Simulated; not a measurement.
# PbF2 with Sc replacing Pb — gradients around a point defect

Defect: Sc replacing Pb, cell charge +1, 24 atoms; a supercell of PbF2 (fluorite type, Fm-3m) built from a computed structure from the Materials Project (it need not be an observed phase), with the ions relaxed around the defect (PBE).

Space group Fm-3m (No. 225); a = 11.8318 Å.

| site | Wyckoff | site symmetry | x | y | z |
| --- | --- | --- | --- | --- | --- |
| Sc | 4a | m-3m | 0.0000 | 0.0000 | 0.0000 |
| Pb2 | 24d | m.mm | 0.2500 | 0.2500 | 0.0000 |
| Pb8 | 4b | m-3m | 0.5000 | 0.5000 | 0.5000 |
| F9 | 32f | .3m | 0.3725 | 0.3725 | 0.3725 |
| F12 | 32f | .3m | 0.8902 | 0.6098 | 0.6098 |

One atom of each set is listed; the run and its k-mesh use a cell of 24 atoms with edges of 8.37, 8.37, 8.37 Å.

Level of theory: DFT, PBE, plane waves and PAW, scalar-relativistic, 420 eV cutoff, Γ-centred 3×3×3 k-points, Fermi–Dirac smearing 0.01 eV, cell charge +1.

V_zz is the principal component of the electric field gradient with the largest magnitude, η = (V_xx − V_yy)/V_zz and C_Q = eQV_zz/h.

Moments used: Q(45Sc) = -220.0 mb. A dash for C_Q marks nuclei without such a moment.

(1) List the sites by distance from the defect with their parameters.

## Answers

(1) The run is not spin-polarised.

| site | atoms alike | distance (Å) | to the next image (Å) | V_zz (10²¹ V/m²) | η | C_Q (MHz) |
| --- | --- | --- | --- | --- | --- | --- |
| Sc | 1 | 0.00 | 8.37 | 0.00 | – | 0 |
| F12 | 8 | 2.25 | 6.66 | 3.60 | 0.00 | – |
| Pb2 | 6 | 4.18 | 4.18 | -6.78 | 0.17 | – |
| F9 | 8 | 4.90 | 4.90 | 0.26 | 0.00 | – |
| Pb8 | 1 | 5.92 | 5.92 | 0.00 | – | – |

In the pure host every site is cubic and has no gradient, so all of these come from the defect and its images.

The impurity has 8 F at 2.25 Å.

The defect repeats with the cell of 24 atoms, so it feels its images. Pb2, F9 and Pb8 lie about as near to a second image as to the first, so V_zz and η there (zeros too) aren't those beside a lone defect. The relaxation keeps the site symmetry m-3m of the start, so the impurity can't leave its site; a start off the site could end lower. A uniform background compensates the cell's charge. Spin–orbit coupling is left out, which by the program's warning shifts gradients at and beside Pb by some per cent, and by up to a factor of two.

The relaxation (5 steps) took 59 s of wall time (59 s of CPU time) and 0.82 GiB at its peak, on 1 thread of Arm Neoverse V2 (aarch64; 8 cores open to the job, memory cap 3.0 GiB, no GPU), a shared host with a load of 0.3 a core.
